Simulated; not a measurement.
# Field gradients of ZrO₂ from run to run

Cell of run 1: a refined structure from the COD.

Space group P2_1/c (No. 14); a = 5.1473, b = 5.2088, c = 5.3166 Å, β = 99.21°.

| site | Wyckoff | site symmetry | x | y | z |
| --- | --- | --- | --- | --- | --- |
| Zr | 4e | 1 | 0.2751 | 0.0402 | 0.2097 |
| O5 | 4e | 1 | 0.0693 | 0.3320 | 0.3441 |
| O9 | 4e | 1 | 0.4501 | 0.7557 | 0.4780 |

One atom of each set is listed.

Relaxed positions (PBE, cell held):

Zr (0.2767, 0.0422, 0.2097)
O5 (0.0707, 0.3367, 0.3409)
O9 (0.4481, 0.7578, 0.4792)

All runs are DFT with the program (plane waves and PAW, scalar-relativistic unless spin–orbit coupling is named, Γ-centred meshes, Fermi–Dirac smearing where given) in this cell.

Run 1: PBE, gradients read without the response of the cores, atoms as given; 420 eV, 5×5×4 k-points, smearing 0.02 eV.
Run 2: PBE, gradients read without the response of the cores, atoms relaxed; 420 eV, 5×5×4 k-points, smearing 0.02 eV.
Run 3: r2SCAN, gradients read without the response of the cores, at the relaxed atoms; 500 eV, 5×5×4 k-points, smearing 0.02 eV.
Run 4: PBEsol, gradients read without the response of the cores, at the relaxed atoms; 420 eV, 5×5×4 k-points, smearing 0.02 eV; the PAW files are those made for PBE.

**Question.** What does each run give, and what moves the gradients most?

**Answer.** 

```json
{"run": "1", "Zr V_zz (η)": "5.52 (0.17)", "O5 V_zz (η)": "1.15 (0.58)", "O9 V_zz (η)": "1.13 (0.63)"}
{"run": "2", "Zr V_zz (η)": "5.47 (0.12)", "O5 V_zz (η)": "1.10 (0.81)", "O9 V_zz (η)": "1.12 (0.79)"}
{"run": "3", "Zr V_zz (η)": "5.50 (0.12)", "O5 V_zz (η)": "1.07 (0.87)", "O9 V_zz (η)": "1.16 (0.82)"}
{"run": "4", "Zr V_zz (η)": "5.43 (0.12)", "O5 V_zz (η)": "1.00 (0.72)", "O9 V_zz (η)": "1.15 (0.72)"}
```

V_zz in 10²¹ V/m². Against run 1, the gradient tensors on these sites move by at most 0.52 in run 2 (Zr), 0.49 in run 3 (Zr), 0.48 in run 4 (Zr). Taken one at a time, the positions of the atoms (as given or relaxed) move the tensors on these sites by up to 0.52 (largest principal value of the change, on Zr), the functional (between the two that differ most) by 0.18 (O5).

Without spin–orbit coupling (the program notes it for Zr) the gradients can shift by some per cent, and by up to a factor of two, as the program warns. The cell isn't the equilibrium one in run 1 (calculated pressure 5 GPa), and the entry's cell may itself be off.

Timing: 4 timed runs behind this (inputs of 12 atoms) needed 6 to 18 s of wall time each, on one thread of AMD EPYC 9R45 (Zen 5). Launch command: `dft run input.yaml --threads 1 --pin off --max-ram 3072MiB --backend cpu --events-out ev --progress --plain --runs-dir out`. The hosts were shared, and the program was a development build.
